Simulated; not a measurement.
The system is Ge2Mo.

```
CELL_PARAMETERS angstrom
-1.66010 1.66010 4.09319
1.66010 -1.66010 4.09319
1.66010 1.66010 -4.09319
ATOMIC_POSITIONS crystal
Mo 0.00000 0.00000 0.00000
Ge 0.33833 0.33833 0.00000
Ge 0.66167 0.66167 0.00000
```

The cell comes from a database or a generator and needn't be the stable form of this composition.

| Quantity | Value |
| --- | --- |
| Program | unnamed code |
| Task | single point |
| Functional | PBEsol |
| Potentials or basis | built-in PAW |
| Cutoff | 420 eV (not typed: the program's choice for these potentials) |
| k mesh | 11 × 11 × 11 |
| Occupations | fermi-dirac, width 0.05 eV |
| Spin | no spin polarisation |

On this cell: pressure -2.3 GPa; largest force 0.062 eV/Å; band gap on the k mesh none (metal or under the smearing width).

The same run follows on a disturbed copy (atoms moved at random, drawn with an rms of 0.05 Å):

```xyz
3
Lattice="-1.6601 1.6601 4.0932 1.6601 -1.6601 4.0932 1.6601 1.6601 -4.0932" Properties=species:S:1:pos:R:3 pbc="T T T"
Mo   -0.0233    0.0488    0.0135
Ge   -0.0387   -0.0198    2.7642
Ge    0.0197    0.0135    5.3995
```

Problem. What changes?

Solution. The energy (extrapolated to zero smearing) moves by +8.2 meV/atom; pressure -1.9 GPa; largest force 0.438 eV/Å; band gap on the k mesh none (metal or under the smearing width).

Forces on the atoms (eV/Å):
```
Mo   0.123 -0.371 -0.198
Ge   0.214  0.320 -0.074
Ge  -0.338  0.051  0.272
```

Stress tensor (GPa, compression positive):
```
-2.57  0.01 -0.16
 0.01 -2.61  0.08
-0.16  0.08 -0.44
```

Caveats: the PAW data sets come from PBE, with cores solved anew for the run's functional, which leaves a small shift of forces and pressure.

Timing: of two timed runs behind this (PBEsol single point; inputs of 3 atoms), the shorter took 4.5 s of wall time and the longer 58 s, on one thread of Intel Xeon at 2.3 GHz. Launch command: `dft run input.yaml --threads 1 --pin off --max-ram 3584MiB --backend cpu --events-out ev --progress --plain --runs-dir out`. The hosts were shared, so the times are rough. The program was a development build.
